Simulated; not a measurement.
Input and command of a calculation (plane waves; scalar-relativistic PAW potentials unless the input names others):

```yaml
crystal:
  lattice:
    - [3.812232027, 0.0, 0.0]
    - [0.0, 3.812232027, 0.0]
    - [0.0, 0.0, 15.0333756524]
  atoms:
    - { symbol: P, position: [0.0599501351, 0.5, 0.0358987909] }
    - { symbol: Ga, position: [-0.4365765662, -0.5, 0.1264832744] }
    - { symbol: P, position: [-0.3955892227, 0.0, 0.2166596603] }
    - { symbol: Ga, position: [-0.8899666338, -1.0, 0.3063383983] }
    - { symbol: P, position: [-0.8502541599, -0.5, 0.3970082888] }
    - { symbol: Ga, position: [-1.3361629829, -1.5, 0.4894112636] }
    - { symbol: Ag, position: [-1.6538517486, -1.5, 0.6337473883] }
    - { symbol: Ag, position: [-1.1567828578, -1.0, 0.608530242] }
    - { symbol: Ag, position: [-2.1077404477, -1.5, 0.7692713618] }
    - { symbol: Ag, position: [-1.610093221, -1.0, 0.7689363711] }
    - { symbol: Ag, position: [-2.5626285402, -1.5, 0.9018022301] }
    - { symbol: Ag, position: [-2.0629971731, -1.0, 0.9353226513] }
basis:
  ecutwfc: 420
kpoints:
  mp_grid: { grid: [9, 9, 2] }
hamiltonian:
  xc: lda
  hubbard: { sites: [{ species: P, l: f, u_eff: 30.0 }] }
scf:
  occupations: { method: gaussian, width: 0.1 }
  max_iter: 60
output:
  forces: true
  eigenvalues: true
  stress: true
```

```bash
dft run input.yaml --threads 4 --pin off --max-ram 8192MiB --backend cpu --events-out ev --progress --plain --runs-dir out
```

What is wrong with this input?

The program refuses it, because of a U on a shell that isn't there (hamiltonian.hubbard: not typed → {"sites": [{"species": "P", "l": "f", "u_eff": 30.0}]}). Without that key it is accepted.

Abridged log:
```
Error: inconsistent input (hamiltonian.hubbard.sites[].l, hamiltonian.hubbard.sites[].shell): the file of P doesn't list 4f, and it can't be added: PBE doesn't bind the shell 4f of the free atom, whose level lies at +1.11 eV. Type an atom or ion with it (hamiltonian.pseudopotentials.projection_atoms), take another file or name another shell
```

Cost: 1 run of about 0.011 core-minutes, on AMD EPYC (Zen 3) (shared hosts).